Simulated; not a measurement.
## ZnO2: rattling a relaxed structure

It was relaxed at this level from a Materials Project cell.

Theory: DFT PBE, scalar-relativistic, plane waves, PAW. Plane waves to 420 eV, a k mesh through Γ of 6×6×6 on the computed 12-atom cell and Gaussian smearing (0.02 eV); no spin polarisation.

The cell below (12 atoms, space group Pa-3 (No. 205)) is relaxed within its symmetry.

```
Zn O
1.0
     4.94893    0.00000    0.00000
     0.00000    4.94893    0.00000
     0.00000    0.00000    4.94893
Zn O
4 8
Direct
  0.00000 0.50000 0.50000
  0.50000 0.50000 0.00000
  0.50000 0.00000 0.50000
  0.00000 0.00000 0.00000
  0.41284 0.08716 0.91284
  0.08716 0.91284 0.41284
  0.91284 0.41284 0.08716
  0.58716 0.58716 0.58716
  0.41284 0.41284 0.41284
  0.08716 0.58716 0.91284
  0.91284 0.08716 0.58716
  0.58716 0.91284 0.08716
```

For the test it was strained at random (σ = 1.5 % a component), the atoms were moved at random (σ = 0.05 Å), and all was relaxed again on a coarse 4×4×4 mesh (in the run’s order of axes) with 0.10 eV smearing, with no symmetry imposed.

Problem. Does it come back?

Solution. It returns, within 1 meV/atom of the unmoved cell on that mesh and with the same symmetry when read at 0.1 Å. So it is stable against the distortions that fit this cell and that this random move excites. Modes that don't fit the cell aren't tested.

Wall time of the runs with 12 atoms in the input, where recorded: PBE single point, 2.3 s; PBE cell relaxation (2 runs), 27 to 89 s each. They ran on one thread of Intel Xeon 6975P-C (Granite Rapids). The times give a sense of scale, and aren't a controlled comparison. The hosts were shared, and the program was a development build.
